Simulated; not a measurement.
**BaAlGeH, settings compared**

Input:

```yaml
crystal:
  lattice:
    - [2.188371, 3.790367, 0.0]
    - [-2.188371, 3.790367, 0.0]
    - [0.0, 0.0, 5.254358]
  atoms:
    - { symbol: Ba, position: [0.0, 0.0, 0.0] }
    - { symbol: Al, position: [0.66667, 0.66666, 0.5395] }
    - { symbol: Ge, position: [0.33333, 0.33334, 0.4551] }
    - { symbol: H, position: [0.66667, 0.66666, 0.8703] }
  symmetry: { tolerance: 0.0003 }
kpoints:
  mp_grid: { grid: [5, 5, 4], shift: [0, 0, 0] }
magnetization:
  spin_polarized: false
scf:
  occupations: { method: fermi_dirac }
hamiltonian:
  pseudopotentials: { kind: paw }
  xc: r2scan
basis:
  ecutwfc: 500
output:
  forces: true
  stress: true
  eigenvalues: true
```

Run with:

```bash
dft run input.yaml --threads 1 --pin off --max-ram 2560MiB --backend cpu --events-out ev --progress --plain --runs-dir out
```

Origin of the cell: a database entry, scaled a little.

The smearing width isn't typed, so it takes its default of 0.1 eV.

Output of this run (shortened):

```
Warning: the atoms were moved onto the symmetric positions of the space group found under crystal.symmetry.tolerance 3.0e-4 (fractional; no operation is sought that the atoms, as they stand i […]
Pseudopotentials: kind: paw
Pseudopotential: Ba, paw, valence charge 10, recommended cutoff 500 eV (meta_gga), Ba.paw
Pseudopotential: Al, paw, valence charge 3, recommended cutoff 500 eV (meta_gga), Al.paw
Pseudopotential: Ge, paw, valence charge 14, recommended cutoff 500 eV (meta_gga), Ge.paw
Pseudopotential: H, paw, valence charge 1, recommended cutoff 500 eV (meta_gga), H.paw
Functional definition: r2SCAN
  exchange = r2scan_x(k0 = k0, k1 = k1, a1 = a1)
  correlation = r2scan_c
Crystal: 4 atoms, lattice volume = 87.167 Å³
Basis set: ecut = 500 eV, 2221 PW (Γ), exchange–correlation on 128×128×160 points (64 copies of the dense FFT grid, shifted against one another)
[… 15 lines left out …]
Initial density: superposition of atomic densities (neutral atoms: chi_scale 0, normalization atom), corrected by the library's trained network
Functional: x = r2scan, c = r2scan; τ floored in thin density (d = 2e-4 eV/Å³)
SCF iter   1: F=—  HF=-10826.201095 eV  Δρ=5.17e-3  dr2=3.87e-2  dr2_τ=1.15e-2
SCF iter   2: F=—  HF=-10826.259459 eV  Δρ=2.49e-3  dr2=7.91e-3  dr2_τ=1.85e-4
SCF iter   3: F=—  HF=-10826.258472 eV  Δρ=1.13e-3  dr2=1.21e-3  dr2_τ=5.35e-5
SCF iter   4: F=—  HF=-10826.258549 eV  Δρ=3.30e-4  dr2=7.68e-5  dr2_τ=3.15e-6
SCF iter   5: F=—  HF=-10826.258593 eV  Δρ=7.47e-5  dr2=5.65e-6  dr2_τ=8.92e-8
SCF iter   6: F=—  HF=-10826.258596 eV  Δρ=1.25e-5  dr2=1.35e-7  dr2_τ=9.96e-9
SCF iter   7: F=-10826.258596 eV  HF=-10826.258596 eV  Δρ=1.84e-6  dr2=4.66e-9  dr2_τ=6.18e-11
SCF 1 converged in 7 iterations: F = -10826.258596 eV  dr2 = 4.66e-9
SCF converged after 7 iterations
Free energy (F): -10826.258596 eV
Harris-Foulkes:  -10826.258596 eV  (|F-HF|=1.15e-9)
Internal energy: -10826.258032 eV  (E = F + TS)
E sigma→0 (E₀):  -10826.258314 eV
Entropy (-TS):   -0.000564 eV (-0.141 meV/atom)
Fermi energy:    7.866992 eV
--- Per-component energies (eV) ---
  E_band       = -203.046950
  E_kinetic    = 316.874799
  E_local      = -3013.052050  (includes V_loc(G=0)·N_el)
  E_nonlocal   = 486.591713
  E_hartree    = 1309.488720
  E_xc         = -272.617553
  E_vxc        = -259.583607  (∫ρ·V_xc dr)
  E_paw        = -7759.475050  (= ΣΔE_a)
  E_vpaw       = -365.428273  (= ΣTr[D̂ρ^β])
  E_aug_tail   = -0.000427  (compensation charges beyond the density's cutoff)
  E_vtau       = 12.573201  (kinetic-family band-sum trace: ∫τ·v_τ [+ j·A + Jᵃ·Aᵃ] dr)
  E_ewald      = -1892.992726
  E_core_change = -1.075458  (= ΣΔE_core)
  E_smearing   = -0.000564  (= −TS)
  Σ components = -10826.258596   (vs F -10826.258596, Δ=0.00e0)
--- Forces (eV/Å), atoms counted from 1 ---
  atom   1  Ba     0.000000     0.000000     0.014627
  atom   2  Al     0.000000    -0.000000     0.105126
  atom   3  Ge     0.000000     0.000000    -0.015668
  atom   4  H     -0.000000    -0.000000    -0.104211
  max |Σ_I F_I| component: 1.25e-4 eV/Å
--- Stress (GPa, compression-positive) ---
       -0.982768      -0.000000       0.000000
        0.000000      -0.982768       0.000000
        0.000000       0.000000      -0.594911
  P = ⅓ Tr σ = -0.8535 GPa (-8.535 kbar)
```

The same input was run again with these changes:

1. `scf.occupations.method` fermi_dirac → methfessel_paxton; `scf.occupations.width` default → 0.15; `scf.convergence.dr2_threshold` default → 1.0e-06; `scf.algorithm` default → direct_min
2. `scf.mixing.algorithm` default → anderson; `scf.mixing.beta` default → 0.05; `scf.mixing.ndim` default → 2; typed moments: none
3. `basis.ecutwfc` 500 → "250 eV"; `scf.algorithm` default → density_mixing; `scf.occupations.method` fermi_dirac → gaussian; `scf.occupations.width` default → 0.05
4. `accuracy` default → high

```tsv
run	end	SCF iterations	P (GPa)	max force component (eV/Å)	moment (μB)	ΔE(σ→0) (meV/atom)
base	converged	7	-0.85	0.105	–	0
1	converged	6	-0.85	0.105	–	-0.05
2	converged	46	-0.85	0.105	–	0.00
3	converged	7	-0.55	0.056	–	408.79
4	converged	9	-0.85	0.105	–	0.00
```

Energies are compared only where functional, datasets, charge and starting cell are the same.

Not properties of the system: run 3 (too coarse or loose: `basis.ecutwfc` = "250 eV").

Run 1: the SCF threshold is loose for forces.
Run 3: the cutoff lies below the datasets' advice.

The base run ran for 8.7 s on 1 thread of Arm Neoverse V1, on a shared host, peak memory 0.49 GiB, from the program's own first density.
